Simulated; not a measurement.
Runs of the program on CuO. Symmetry: Cccm, No. 66, orthorhombic system. Conventional cell: a = 3.982 Å, b = 4.307 Å, c = 5.156 Å, α = 90.00°, β = 90.00°, γ = 90.00°. Around Cu (site symmetry 2/m) lie 4 O at 1.95 Å. O (site symmetry 222) has 4 Cu at 1.95 Å as nearest neighbours. Measurements of this composition are mostly on another form, of space group No. 15.

| task | level | cell | points for each segment of the path | gap on the mesh (eV) | pressure (GPa) | relaxed volume (Å³/atom) |
| --- | --- | --- | --- | --- | --- | --- |
| relaxation of cell and atoms | HSE06 | relaxed | - | none | 0.0 | 10.87 |
| band structure | HSE06 | as given | 4 | none | (a) | - |
| single point | PBE0 | as given | - | none | -3.4 | - |
| relaxation of cell and atoms | PBE0 | relaxed | - | none | 0.0 | 10.84 |

Alike in all rows: potentials or basis built-in PAW; no spin polarisation; k mesh 6 × 6 × 4; cutoff (eV) 420; smearing fermi-dirac 0.05 eV.

Q: Estimate the missing entries.

A: (a) -3.1.

Caveats: the run has no spin polarisation; the PAW data sets come from PBE, with cores solved anew for the run's functional, which leaves a small shift of forces and pressure; the plane-wave basis is chosen anew once the cell has moved, so the energies of steps on either side of that aren't comparable (some runs); the thresholds are loose for stress (some runs).

A gap of «none» marks a metal or a gap under the smearing width.

Wall-clock times with 4 atoms in the input: PBE0 single point, 33 s; HSE06 band structure, 77 s; PBE0 cell relaxation, 3.2 min; HSE06 cell relaxation, 3.9 min. They ran on one NVIDIA H100 GPU, with 2 threads of AMD EPYC 7R13 (Zen 3). Each time covers all that its run computed. The hosts were shared with other jobs. The program was a development build.
